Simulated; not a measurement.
# SrC2 under pressure: fit and missing row

SrC2, I4/mmm, a = 4.101 Å, c = 6.806 Å. The structure is a COD entry; whether it is the stable form wasn't checked. The program: r2SCAN, PAW, 500 eV, Γ-centred 10×10×10 mesh on 3 atoms, Gaussian smearing 0.02 eV; no spin polarisation. Cell and atoms are relaxed at each pressure, and no other structure is tried, so the rows at high pressure may lie past a change of phase.

| V (Å³/atom) | P (GPa) |
| --- | --- |
| 10.973 | 90.01 |
| 12.698 | 50.02 |
| 14.542 | 25.00 |
| 16.185 | 12.01 |
| 17.832 | 3.98 |
| 18.719 | 1.00 |
| 19.075 | 0.00 |
| ? | -1.00 |

Q: Take V0 = 19.075 Å³/atom, fit the third-order Birch–Murnaghan form to the other rows, and predict the missing volume.

A: With the Eulerian strain f = ½[(V0/V)^(2/3) − 1] and y = P/[3f(1 + 2f)^(5/2)], the form is the line y = B0 + 1.5 B0 (B0′ − 4) f. Rows (f, y): 0.22287, 53.6; 0.15583, 54.3; 0.09914, 53.5; 0.05788, 52.6; 0.02297, 51.6; 0.00632, 51.1. Means f = 0.09417, y = 52.783; Σ(Δf)² = 0.03449, ΣΔfΔy = 0.4410; the slope is their ratio. y = 51.58 + 12.78 f GPa, so B0 = 51.6 GPa and B0′ = 4 + 2 × (12.78)/(3 × 51.58) = 4.17. P = -1.00 GPa is met at f = -0.00670 (y = 51.49), so V = V0 (1 + 2f)^(−3/2) = 19.465 Å³/atom. The run gave 19.473 Å³/atom, so the fit is 0.008 Å³/atom too low, within the rms miss on the fitted rows (0.027 Å³/atom).

Where the gap has closed, the smearing of 0.02 eV or less is narrow for a metal on this mesh. The mesh isn't the same in all rows (10×10×10, 14×14×14).

Timing: 14 of the runs behind this (inputs of 3 atoms) needed 11 to 79 s of wall time each (median 38 s), on one thread of Intel Xeon Platinum 8488C (Sapphire Rapids), where recorded. For example: r2SCAN cell relaxation, 42 s. Some hosts were shared with other jobs. The program was a development build.
